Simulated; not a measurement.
A relaxation computed with an electronic-structure code, from input to last step.

```yaml
crystal:
  lattice:
    - [-2.0236348864, 2.0236348864, 4.909819756]
    - [2.0236348864, -2.0236348864, 4.909819756]
    - [2.0236348864, 2.0236348864, -4.909819756]
  atoms:
    - { symbol: "Y", position: [0.0, 0.0, 0.0] }
    - { symbol: Si, position: [0.3835068119, 0.3835068119, 0.0] }
    - { symbol: Si, position: [0.6164931881, 0.6164931881, 0.0] }
    - { symbol: Pd, position: [0.75, 0.25, 0.5] }
    - { symbol: Pd, position: [0.25, 0.75, 0.5] }
basis:
  ecutwfc: 420
kpoints:
  mp_grid: { grid: [12, 12, 12] }
hamiltonian:
  xc: pbesol
scf:
  occupations: { method: gaussian, width: 0.1 }
output:
  forces: true
  stress: true
  eigenvalues: true
relax:
  adjacent_minimum: "off"
  f_tol: 0.008
  max_steps: 50
  cell: { stress_tol: 0.08, p_target: 5.0 }
```

```bash
dft run input.yaml --threads 1 --pin off --max-ram 2560MiB --backend cpu --events-out ev --progress --plain --runs-dir out
```

The calculation used an electronic-structure code, DFT PBEsol, scalar-relativistic, plane waves, PAW.

Of 5 frames 4 are shown, positions in Å and forces in eV/Å; the SCF threshold varies from step to step. Steps run on the plane waves of an earlier cell, with a Pulay correction in the pressure. The basis is chosen afresh for the last frame, the zero of the energies, and at times for earlier ones too; energy and pressure can step there, also at an unchanged geometry. Where two frames share a geometry here, they differ by under 2 meV/atom and 0.3 GPa. The relaxation lowers the enthalpy F + PV at the target pressure, so the free energy itself can rise.

```xyz
5
Lattice="-2.0236 2.0236 4.9098 2.0236 -2.0236 4.9098 2.0236 2.0236 -4.9098" Properties=species:S:1:pos:R:3:forces:R:3 pbc="T T T" step=1 free_energy_over_end_meV_per_atom=0.48 pressure_GPa=5.28
Y     0.0000    0.0000    0.0000    0.0000    0.0000    0.0000
Si    0.0000    0.0000    3.7659    0.0000    0.0000    0.0937
Si    0.0000    0.0000    6.0537    0.0000    0.0000   -0.0937
Pd    0.0000    2.0236    2.4549    0.0000    0.0000    0.0000
Pd    2.0236    0.0000    2.4549    0.0000    0.0000    0.0000
5
Lattice="-2.0223 2.0223 4.9221 2.0223 -2.0223 4.9221 2.0223 2.0223 -4.9221" Properties=species:S:1:pos:R:3:forces:R:3 pbc="T T T" step=2 free_energy_over_end_meV_per_atom=-0.26 pressure_GPa=4.98
Y     0.0000    0.0000    0.0000    0.0000    0.0000    0.0000
Si    0.0000    0.0000    3.7790    0.0000    0.0000    0.0483
Si    0.0000    0.0000    6.0652    0.0000    0.0000   -0.0483
Pd    0.0000    2.0223    2.4610    0.0000    0.0000    0.0000
Pd    2.0223    0.0000    2.4610    0.0000    0.0000    0.0000
5
Lattice="-2.0183 2.0183 4.9339 2.0183 -2.0183 4.9339 2.0183 2.0183 -4.9339" Properties=species:S:1:pos:R:3:forces:R:3 pbc="T T T" step=3 free_energy_over_end_meV_per_atom=0.47 pressure_GPa=5.12
Y     0.0000    0.0000    0.0000    0.0000    0.0000    0.0000
Si    0.0000    0.0000    3.7935    0.0000    0.0000   -0.0096
Si    0.0000    0.0000    6.0744    0.0000    0.0000    0.0096
Pd    0.0000    2.0183    2.4670    0.0000    0.0000    0.0000
Pd    2.0183    0.0000    2.4670    0.0000    0.0000    0.0000
5
Lattice="-2.0196 2.0196 4.9324 2.0196 -2.0196 4.9324 2.0196 2.0196 -4.9324" Properties=species:S:1:pos:R:3:forces:R:3 pbc="T T T" step=5 free_energy_over_end_meV_per_atom=0.00 pressure_GPa=4.99
Y     0.0000    0.0000    0.0000    0.0000    0.0000    0.0000
Si    0.0000    0.0000    3.7912    0.0000    0.0000   -0.0008
Si    0.0000    0.0000    6.0736    0.0000    0.0000    0.0008
Pd    0.0000    2.0196    2.4662    0.0000    0.0000    0.0000
Pd    2.0196    0.0000    2.4662    0.0000    0.0000    0.0000
```

The run took 3.9 min on 1 thread of Arm Neoverse N1, on a shared host, peak memory 0.61 GiB.